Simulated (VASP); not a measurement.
# BP (P6_3mc) in VASP: notebook

The runs below take BP through single point, with PBE0(alpha).

Everything below comes from runs of VASP 6.6.1. Logs are shortened: lines on timing, memory, paths and dates and some standing lists are left out, and cuts for length are marked.

**1. The structure**

The structure is hexagonal, space group P6_3mc (No. 186). The conventional cell has a = 3.188 Å, b = 3.188 Å, c = 5.290 Å, α = 90.00°, β = 90.00°, γ = 120.00°. P (site symmetry 3m) is surrounded by 4 B at 1.96 to 1.98 Å. B (site symmetry 3m) has 4 P at 1.96 to 1.98 Å as nearest neighbours.

Measurements of this composition are mostly on another form, of space group No. 216.

**2. Single point, PBE0(alpha)**

File POSCAR:

```
BP
1.0
    3.1883156361      0.0000000000      0.0000000000
   -1.5941578181      2.7611623362      0.0000000000
    0.0000000000      0.0000000000      5.2900735300
P B
2 2
Direct
    0.3333333333      0.6666666667      0.3745926600
    0.6666666667      0.3333333333      0.8745926600
    0.3333333333      0.6666666667      0.0004073400
    0.6666666667      0.3333333333      0.5004073400
```

File INCAR.step1:

```
SYSTEM = BP
PREC     = Accurate       ! precision mode
ENCUT    = 520            ! plane-wave cutoff, eV
EDIFF    = 1E-5           ! SCF threshold, eV
ISMEAR   = -1             ! smearing method
SIGMA    = 0.05           ! smearing width, eV
LREAL    = .FALSE.        ! projectors in reciprocal space
LASPH    = .TRUE.         ! aspherical terms in the spheres
NELM     = 100            ! most SCF steps
ALGO     = Normal         ! electronic algorithm
ISIF     = 2              ! what is computed and relaxed
LWAVE    = .TRUE.         ! write WAVECAR
LCHARG   = .FALSE.        ! write CHGCAR
NBANDS   = 16             ! bands
GGA      = PE             ! functional
```

File INCAR.step2:

```
SYSTEM = BP
PREC     = Accurate       ! precision mode
ENCUT    = 520            ! plane-wave cutoff, eV
EDIFF    = 1E-7           ! SCF threshold, eV
ISMEAR   = -1             ! smearing method
SIGMA    = 0.05           ! smearing width, eV
LREAL    = .FALSE.        ! projectors in reciprocal space
LASPH    = .TRUE.         ! aspherical terms in the spheres
NELM     = 100            ! most SCF steps
ALGO     = Normal         ! electronic algorithm
ISIF     = 2              ! what is computed and relaxed
LWAVE    = .FALSE.        ! write WAVECAR
LCHARG   = .FALSE.        ! write CHGCAR
GGA      = PE             ! functional
LHFCALC  = .TRUE.         ! exact exchange
AEXX     = 0.3            ! exact-exchange fraction
PRECFOCK = Fast         
HFRCUT   = -1           
NBANDS   = 16             ! bands
ISTART   = 1
```

File KPOINTS:

```
Automatic mesh
0
G
  5 5 3
  0 0 0
```

Potentials or basis: VASP PAW PBE potentials, release 64 (P, B).

Command:

```
> cat potpaw_PBE.64/P/POTCAR potpaw_PBE.64/B/POTCAR > POTCAR
> cp INCAR.step1 INCAR
> mpirun -np 1 vasp_std > vasp.out
> cp INCAR.step2 INCAR
> mpirun -np 1 vasp_std > vasp.out
```

OUTCAR:

```text
SYSTEM = BP
   PREC = Accurate
   ENCUT = 520
   EDIFF = 1E-7
   ISMEAR = -1
   LREAL = .FALSE.
   LASPH = .TRUE.
   NELM = 100
   ISIF = 2
   GGA = PE
   LHFCALC = .TRUE.
   AEXX = 0.3
   PRECFOCK = Fast
   ISTART = 1

 ion  position               nearest neighbor table
   1  0.333  0.667  0.375-   4 1.96   4 1.96   4 1.96   3 1.98
   2  0.667  0.333  0.875-   3 1.96   3 1.96   3 1.96   4 1.98
   3  0.333  0.667  0.000-   2 1.96   2 1.96   2 1.96   1 1.98
   4  0.667  0.333  0.500-   1 1.96   1 1.96   1 1.96   2 1.98

  LATTYP: Found a hexagonal cell.
 ALAT       =     3.1883156361
 C/A-ratio  =     1.6592063440

  Lattice vectors:

 A1 = (   3.1883156361,   0.0000000000,   0.0000000000)
 A2 = (  -1.5941578181,   2.7611623362,   0.0000000000)
 A3 = (   0.0000000000,   0.0000000000,   5.2900735300)

Analysis of symmetry for initial positions (statically):
=====================================================================
 Subroutine PRICEL returns:
 Original cell was already a primitive cell.

 Routine SETGRP: Setting up the symmetry group for a
 hexagonal supercell.

 Subroutine GETGRP returns: Found 12 space group operations
 (whereof  6 operations were pure point group operations)
 out of a pool of 24 trial point group operations.

The static configuration has the point symmetry C_3v.
 The point group associated with its full space group is C_6v.

Analysis of symmetry for dynamics (positions and initial velocities):
=====================================================================
 Subroutine PRICEL returns:
 Original cell was already a primitive cell.

 Routine SETGRP: Setting up the symmetry group for a
 hexagonal supercell.

 Subroutine GETGRP returns: Found 12 space group operations
 (whereof  6 operations were pure point group operations)
 out of a pool of 24 trial point group operations.

The dynamic configuration has the point symmetry C_3v.
 The point group associated with its full space group is C_6v.

 Subroutine INISYM returns: Found 12 space group operations
 (whereof  6 operations are pure point group operations),
 and found     1 'primitive' translations

----------------------------------------------------------------------------------------

                                     Primitive cell

  volume of cell :      46.5709

  direct lattice vectors                    reciprocal lattice vectors
     3.188315636  0.000000000  0.000000000     0.313645233  0.181083160  0.000000000
    -1.594157818  2.761162336  0.000000000     0.000000000  0.362166319  0.000000000
     0.000000000  0.000000000  5.290073530     0.000000000  0.000000000  0.189033289

  length of vectors
     3.188315636  3.188315636  5.290073530     0.362166319  0.362166319  0.189033289

  position of ions in fractional coordinates (direct lattice)
     0.333333333  0.666666667  0.374592660
     0.666666667  0.333333333  0.874592660
     0.333333333  0.666666667  0.000407340
     0.666666667  0.333333333  0.500407340

  ion indices of the primitive-cell ions
   primitive index   ion index
                 1           1
                 2           2
                 3           3
                 4           4

----------------------------------------------------------------------------------------

 KPOINTS: Automatic mesh

Automatic generation of k-mesh.
 Grid dimensions read from file:
 generate k-points for:    5    5    3

 Generating k-lattice:

  Cartesian coordinates                     Fractional coordinates (reciprocal lattice)
     0.062729047  0.036216632  0.000000000     0.200000000  0.000000000  0.000000000
     0.000000000  0.072433264  0.000000000     0.000000000  0.200000000  0.000000000
     0.000000000  0.000000000  0.063011096     0.000000000  0.000000000  0.333333333

  Length of vectors
     0.072433264  0.072433264  0.063011096

  Shift w.r.t. Gamma in fractional coordinates (k-lattice)
     0.000000000  0.000000000  0.000000000

 Subroutine IBZKPT returns following result:
 ===========================================

 Found     10 irreducible k-points:

 Following reciprocal coordinates:
            Coordinates               Weight
  0.000000  0.000000  0.000000      1.000000
  0.200000  0.000000  0.000000      6.000000
  0.400000  0.000000  0.000000      6.000000
  0.200000  0.200000  0.000000      6.000000
  0.400000  0.200000  0.000000      6.000000
  0.000000  0.000000  0.333333      2.000000
  0.200000  0.000000  0.333333     12.000000
  0.400000  0.000000  0.333333     12.000000
  0.200000  0.200000  0.333333     12.000000
  0.400000  0.200000  0.333333     12.000000
   k-points           NKPTS =     10   k-points in BZ     NKDIM =     75   number of bands    NBANDS=     16
   number of dos      NEDOS =    301   number of ions     NIONS =      4
   total plane-waves  NPLWV =  23040
   dimension x,y,z NGX =    24 NGY =   24 NGZ =   40
   dimension x,y,z NGXF=    48 NGYF=   48 NGZF=   80
   ions per type =               2   2
[... 33 lines left out ...]
  volume/ion in A,a.u.               =      11.64        78.57
  Fermi-wavevector in a.u.,A,eV,Ry     =   1.146594  2.166749 17.887292  1.314679
  Thomas-Fermi vector in A             =   2.283278
   LORBIT       =      0    0 simple, 1 ext, 2 COOP (PROOUT), +10 PAW based schemes
   GGA     = PE    functional components
   LHFCALC =     T    Hartree Fock is set to
   PRECFOCK=fast      Normal, Fast or Accurate (Low or Medium for compatibility)
   ENCUT4O =  -1.0   cutoff for four orbital integrals eV
   NKREDX  =     1    reduce k-point grid by
   NKREDY  =     1    reduce k-point grid by
   NKREDZ  =     1    reduce k-point grid by
   AEXX    =    0.3000 exact exchange contribution
   HFSCREEN=    0.0000 screening length (either q_TF or 0.3 A-1)
   HFSCREENC=   0.0000 screening length for correlation (either q_TF or 0.3 A-1)
   ENCUTFOCK=  -1.0 apply spherical cutoff to Coloumb kernel
   IVDW    =     0    specifies the selected vdW correction
   LEPSILON=     F    determine dielectric tensor
   LRPA    =     F    only Hartree local field effects (RPA)
 non-spin polarized calculation
  energy-cutoff  :      520.00
  volume of cell :       46.57
 maximum number of plane-waves:      1273
 NGX is ok and might be reduce to    24
  NGX = 14; NGY = 14; NGZ = 24

 number of electron      16.0000001 magnetization

 Free energy of the ion-electron system (eV)
  ---------------------------------------------------
  ext. energy  EPLUGINS =         0.00000000
  ---------------------------------------------------
  free energy    TOTEN  =       -32.59541724 eV

  energy without entropy =      -32.59541724  energy(sigma->0) =      -32.59541724

 E-fermi :   7.8809     XC(G=0):  -8.1507

 val. band max:        6.8486943299   @ k =   0.0000   0.0000   0.0000
 cond. band min:       9.9550122694   @ k =   0.4000   0.0000   0.0000
 fundamental gap:      3.1063179396
 Fermi energy:         7.8809056305

 k-point     1 :       0.0000    0.0000    0.0000
  band No.  band energies     occupation
      1     -11.0252      2.00000
      2      -7.4100      2.00000
      3      -3.8004      2.00000
      4       4.4583      2.00000
      5       4.4583      2.00000
      6       6.4231      2.00000
[... 8 lines left out ...]
     15      17.1896      0.00000
     16      18.3971      0.00000

 k-point     2 :       0.2000    0.0000    0.0000
  band No.  band energies     occupation
      1     -10.3025      2.00000
      2      -6.7222      2.00000
      3      -3.2019      2.00000
      4       1.1940      2.00000
      5       3.3152      2.00000
      6       3.9452      2.00000
[... 8 lines left out ...]
     15      17.0763      0.00000
     16      18.1668      0.00000

 k-point     3 :       0.4000    0.0000    0.0000
  band No.  band energies     occupation
      1      -8.3151      2.00000
      2      -5.4184      2.00000
      3      -3.1888      2.00000
      4      -0.8910      2.00000
      5      -0.2609      2.00000
      6       2.1005      2.00000
[... 8 lines left out ...]
     15      18.5862      0.00000
     16      20.2402      0.00000
[... 96 lines left out ...]
 k-point     9 :       0.2000    0.2000    0.3333
  band No.  band energies     occupation
      1      -8.3910      2.00000
      2      -6.9358      2.00000
      3      -1.6647      2.00000
      4      -0.1137      2.00000
      5       1.1749      2.00000
      6       1.2564      2.00000
[... 8 lines left out ...]
     15      16.5788      0.00000
     16      18.6122      0.00000

 k-point    10 :       0.4000    0.2000    0.3333
  band No.  band energies     occupation
      1      -6.5516      2.00000
      2      -5.7744      2.00000
      3      -3.3374      2.00000
      4      -2.5463      2.00000
      5      -0.0270      2.00000
      6       1.3540      2.00000
[... 8 lines left out ...]
     15      19.4604      0.00000
     16      20.4302      0.00000

------------------------ aborting loop because EDIFF is reached ----------------------------------------

  FORCE on cell =-STRESS in cart. coord.  units (eV):
  Direction    XX          YY          ZZ          XY          YZ          ZX
  --------------------------------------------------------------------------------------
  -------------------------------------------------------------------------------------
  Total       -0.5249854     -0.5249854     -0.7961729      0.0000000      0.0000000     -0.0000000
  in kB      -18.0610423    -18.0610423    -27.3906929      0.0000000      0.0000000     -0.0000000
  external PRESSURE =     -21.1709258 kB  Pullay stress =       0.0000000 kB

 VOLUME and BASIS-vectors are now :
 -----------------------------------------------------------------------------
  energy-cutoff  :      520.00
  volume of cell :       46.57
      direct lattice vectors                 reciprocal lattice vectors
     3.188315636  0.000000000  0.000000000     0.313645233  0.181083160  0.000000000
    -1.594157818  2.761162336  0.000000000     0.000000000  0.362166319  0.000000000
     0.000000000  0.000000000  5.290073530     0.000000000  0.000000000  0.189033289

 POSITION                                       TOTAL-FORCE (eV/Angst)
 -----------------------------------------------------------------------------------
     -0.00000      1.84077      1.98162        -0.000000      0.000000      0.036538
      1.59416      0.92039      4.62666         0.000000     -0.000000      0.036538
     -0.00000      1.84077      0.00215        -0.000000      0.000000     -0.036538
      1.59416      0.92039      2.64719         0.000000     -0.000000     -0.036538
 -----------------------------------------------------------------------------------
    total drift:                               -0.000000      0.000000     -0.000024

  FREE ENERGIE OF THE ION-ELECTRON SYSTEM (eV)
  ---------------------------------------------------
  free  energy   TOTEN  =       -32.5954172445 eV

  energy  without entropy=      -32.5954172444  energy(sigma->0) =      -32.59541724
```

Run time: 4 min. Hardware: 1 thread of Intel Xeon Platinum 8375C at 2.90GHz (Ice Lake), shared host; peak memory 0.16 GiB.

Results:

```yaml
Free_energy: -32.5954 eV
Pressure: -2.1 GPa
Largest_force: 0.037 eV/Å
Band_gap_on_the_k_mesh: 3.11 eV, indirect (least direct gap 4.68 eV)
```

Forces on the atoms (eV/Å):
```
P    0.000  0.000  0.037
P    0.000  0.000  0.037
B    0.000  0.000 -0.037
B    0.000  0.000 -0.037
```

Stress tensor (GPa, compression positive):
```
-1.81  0.00  0.00
 0.00 -1.81  0.00
 0.00  0.00 -2.74
```

Levels at points of the mesh, in eV from the valence-band top:
```csv
k point,band 5,band 6,band 7,band 8,band 9,band 10,band 11,band 12
"(0.00, 0.00, 0.00)",-2.39,-0.43,0.00,0.00,4.68,4.68,5.21,5.25
```

Caveat: the k mesh is coarse (spacing up to 0.46 Å⁻¹), so the values aren't converged, least of all with exact exchange; the PAW data sets were made with another functional, which shifts forces and pressure a little; an odd mesh through Γ misses points on the zone boundary, where band edges often lie.

**3. Single point, PBE0(alpha)**

POSCAR is that of step 2.

INCAR.step1 is that of step 2.

Changes to INCAR.step2 since step 2:

```diff
@@ -15,3 +15,3 @@
 LHFCALC  = .TRUE.         ! exact exchange
-AEXX     = 0.3            ! exact-exchange fraction
+AEXX     = 0.4            ! exact-exchange fraction
 PRECFOCK = Fast
```

KPOINTS is that of step 2.

Potentials or basis: VASP PAW PBE potentials, release 64 (P, B).

Command:

```
> cat potpaw_PBE.64/P/POTCAR potpaw_PBE.64/B/POTCAR > POTCAR
> cp INCAR.step1 INCAR
> mpirun -np 1 vasp_std > vasp.out
> cp INCAR.step2 INCAR
> mpirun -np 1 vasp_std > vasp.out
```

It took 4.4 min on 1 thread of Intel Xeon Platinum 8375C at 2.90GHz (Ice Lake), shared host; peak memory 0.16 GiB.

The run converged. Its results:

```
Free energy            : -34.9142 eV
Pressure               : -3.3 GPa
Largest force          : 0.041 eV/Å
Band gap on the k mesh : 3.72 eV, indirect (least direct gap 5.36 eV)
```

Forces in eV/Å, atoms in the order of the input:
```
P    0.000  0.000  0.041
P    0.000  0.000  0.041
B    0.000  0.000 -0.041
B    0.000  0.000 -0.041
```

Stress tensor (GPa, compression positive):
```
-2.99  0.00  0.00
 0.00 -2.99  0.00
 0.00  0.00 -3.92
```

Levels at points of the mesh, in eV from the valence-band top:
| k point | band 6 | band 7 | band 8 | band 9 | band 10 | band 11 |
| --- | --- | --- | --- | --- | --- | --- |
| (0.00, 0.00, 0.00) | -0.43 | 0.00 | 0.00 | 5.36 | 5.36 | 5.91 |

Caveat: the k mesh is coarse (spacing up to 0.46 Å⁻¹), so the values aren't converged, least of all with exact exchange; the PAW data sets were made with another functional, which shifts forces and pressure a little; an odd mesh through Γ misses points on the zone boundary, where band edges often lie.

**4. Single point, PBE0(alpha)**

POSCAR is that of step 3.

INCAR.step1 is that of step 3.

Changes to INCAR.step2 since step 3:

```diff
@@ -15,3 +15,3 @@
 LHFCALC  = .TRUE.         ! exact exchange
-AEXX     = 0.4            ! exact-exchange fraction
+AEXX     = 0.5            ! exact-exchange fraction
 PRECFOCK = Fast
```

KPOINTS is that of step 3.

Command:

```
> cat potpaw_PBE.64/P/POTCAR potpaw_PBE.64/B/POTCAR > POTCAR
> cp INCAR.step1 INCAR
> mpirun -np 1 vasp_std > vasp.out
> cp INCAR.step2 INCAR
> mpirun -np 1 vasp_std > vasp.out
```

Wall time 4.3 min (1 thread of Intel Xeon Platinum 8375C at 2.90GHz (Ice Lake), shared host); peak memory 0.16 GiB.

It converged, with:

| Quantity | Value |
| --- | --- |
| Free energy | -37.2501 eV |
| Pressure | -4.4 GPa |
| Largest force | 0.045 eV/Å |
| Band gap on the k mesh | 4.35 eV, indirect (least direct gap 6.04 eV) |

Forces on the atoms (eV/Å):
```
P    0.000  0.000  0.045
P    0.000  0.000  0.045
B    0.000  0.000 -0.045
B    0.000  0.000 -0.045
```

Stress tensor (GPa, compression positive):
```
-4.14  0.00  0.00
 0.00 -4.14  0.00
 0.00  0.00 -5.06
```

Levels at points of the mesh, in eV from the valence-band top:
```csv
k point,band 6,band 7,band 8,band 9,band 10,band 11
"(0.00, 0.00, 0.00)",-0.43,0.00,0.00,6.04,6.04,6.61
```

Caveat: the k mesh is coarse (spacing up to 0.46 Å⁻¹), so the values aren't converged, least of all with exact exchange; the PAW data sets were made with another functional, which shifts forces and pressure a little; an odd mesh through Γ misses points on the zone boundary, where band edges often lie.

**5. Single point, PBE0(alpha)**

POSCAR is that of step 4.

File INCAR.step1:

```
SYSTEM = BP
PREC = Accurate
ENCUT = 520
EDIFF = 1E-5
ISMEAR = -1
SIGMA = 0.05
LREAL = .False.
LASPH = .True.
NELM = 100
ALGO = Normal
ISIF = 2
LWAVE = .True.
LCHARG = .False.
NBANDS = 16
NELECT = 16.02
GGA = PE
```

File INCAR.step2:

```
SYSTEM = BP
PREC = Accurate
ENCUT = 520
EDIFF = 1E-7
ISMEAR = -1
SIGMA = 0.05
LREAL = .False.
LASPH = .True.
NELM = 100
ALGO = Conjugate
ISIF = 2
LWAVE = .False.
LCHARG = .False.
GGA = PE
LHFCALC = .True.
AEXX = 0.05
PRECFOCK = Fast
HFRCUT = -1
NBANDS = 16
NELECT = 16.02
ISTART = 1
```

File KPOINTS:

```
regular mesh
0
Gamma
  5 5 3
  0 0 0
```

Command:

```
> cat potpaw_PBE.64/P/POTCAR potpaw_PBE.64/B/POTCAR > POTCAR
> cp INCAR.step1 INCAR
> mpirun -np 1 vasp_std > vasp.out
> cp INCAR.step2 INCAR
> mpirun -np 1 vasp_std > vasp.out
```

It took 6 min on 1 thread of Intel Xeon Platinum 8375C at 2.90GHz (Ice Lake), shared host; peak memory 0.16 GiB.

These settings aren't checked as converged: the numbers below hold their error.

What came out:

```
Free energy            : -26.6958 eV
Largest force          : 0.038 eV/Å
Band gap on the k mesh : 1.59 eV, indirect (least direct gap 3.05 eV)
```

Caveat: the k mesh is coarse (spacing up to 0.46 Å⁻¹), so the values aren't converged, least of all with exact exchange; the cell is charged against a uniform background, so pressure and absolute levels hang on convention; the PAW data sets were made with another functional, which shifts forces and pressure a little; an odd mesh through Γ misses points on the zone boundary, where band edges often lie.

**6. For comparison**

An earlier run on the cell as given: functional PBE; potentials or basis VASP PAW PBE potentials, release 64 (P, B); cutoff 520 eV; k mesh 10 × 10 × 5; occupations fermi-dirac, width 0.05 eV; no spin polarisation.

- Pressure: 1.4 GPa
- Largest force: 0.004 eV/Å
- Band gap on the k mesh: 1.16 eV, indirect (least direct gap 2.74 eV)

**7. The runs side by side**

| level | k mesh | share of exact exchange | grid for exact exchange (PRECFOCK) | exchange at q = 0 | mesh quality | gap on the mesh (eV) | pressure (GPa) | largest force (eV/Å) |
| --- | --- | --- | --- | --- | --- | --- | --- | --- |
| PBE0(alpha) | 5 × 5 × 3 | 0.3 | Fast | truncated | coarse | 3.11 | -2.1 | 0.04 |
| PBE0(alpha) | 5 × 5 × 3 | 0.4 | Fast | truncated | coarse | 3.72 | -3.3 | 0.04 |
| PBE0(alpha) | 5 × 5 × 3 | 0.5 | Fast | truncated | coarse | 4.35 | -4.4 | 0.05 |
| PBE | 10 × 10 × 5 | - | - | - | not flagged | 1.16 | 1.4 | - |

Alike in all rows: task single point; potentials or basis VASP PAW PBE potentials, release 64 (P, B); no spin polarisation; cell as given; cutoff (eV) 520; smearing fermi-dirac 0.05 eV.

Caveats: some runs use coarse meshes; an odd mesh through Γ misses points on the zone boundary, where band edges often lie; the PAW data sets were made with another functional, which shifts forces and pressure a little (some runs).

Total energies depend on the potentials used, so only differences within one code and one set of settings carry meaning.
